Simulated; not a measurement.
# ¹⁷O NMR of the central transition in ZnH2SeO5

Cell: a computed structure from the Materials Project (it need not be an observed phase).

```cif
data_ZnH2SeO5
_symmetry_space_group_name_H-M 'C2/c'
_symmetry_Int_Tables_number 15
_cell_length_a 7.0686
_cell_length_b 8.2173
_cell_length_c 7.7599
_cell_angle_alpha 90.000
_cell_angle_beta 115.593
_cell_angle_gamma 90.000
loop_
_atom_site_label
_atom_site_type_symbol
_atom_site_symmetry_multiplicity
_atom_site_Wyckoff_symbol
_atom_site_fract_x
_atom_site_fract_y
_atom_site_fract_z
Zn Zn 4 d 0.2500 0.7500 0.0000
H H 8 f 0.0837 0.0516 0.2041
Se Se 4 e 0.5000 0.9127 0.7500
O9 O 8 f 0.5135 0.7970 0.5791
O13 O 8 f 0.7170 0.0298 0.8450
O17 O 4 e 0.5000 0.3767 0.7500
```

One atom of each set is listed; the run and its k-mesh use a cell of 18 atoms with edges of 5.42, 5.42, 7.76 Å.

Computed with an electronic-structure code: DFT, PBE, plane waves and PAW, scalar-relativistic, 420 eV cutoff, Γ-centred 5×5×4 k-points, Fermi–Dirac smearing 0.02 eV.

¹⁷O has I = 5/2 and Q = -25.58 mb (Pyykkö 2018); at 35.2 T its Larmor frequency is ν₀ = 203.3 MHz. Only the quadrupole interaction is simulated: positions count from each site's isotropic chemical shift, and J coupling is left out, as are shift anisotropy and dipolar coupling, which fast spinning averages.

(1) What does the ¹⁷O spectrum (fast magic-angle spinning) show for each site?

## Answers

(1) 

| site | first shell | C_Q (MHz) | η | P_Q (MHz) | δ_QIS (ppm) | breadth (kHz) |
| --- | --- | --- | --- | --- | --- | --- |
| O9 | 1 Se at 1.67 Å, 1 Zn at 2.05 Å, angle 133° | -11.3 | 0.20 | 11.3 | -18.7 | 8.58 |
| O13 | 1 Se at 1.69 Å, 1 Zn at 2.13 Å; also 1 H at 1.74 Å | -10.9 | 0.33 | 11.1 | -17.9 | 8.38 |
| O17 | 2 H at 1.00 Å, 2 Zn at 2.24 Å | -5.81 | 0.90 | 6.56 | -6.24 | 2.83 |

δ_QIS = −(ν_Q²/30ν₀²)[I(I+1) − 3/4](1 + η²/3) × 10⁶ ppm with ν_Q = 3|C_Q|/[2I(2I−1)]; it falls as 1/B₀² in ppm, and the breadth as 1/B₀ in kHz.

At O9 and O13 V_zz points along the shorter of its two bonds, to Se (within 4°) in each case.

The run behind this (18 atoms in its input) took 39 s on one thread of Arm Neoverse V2. Launch command: `dft run input.yaml --threads 1 --pin off --max-ram 2560MiB --backend cpu --events-out ev --progress --plain --runs-dir out`. The host was shared with other jobs. The program was a development build.
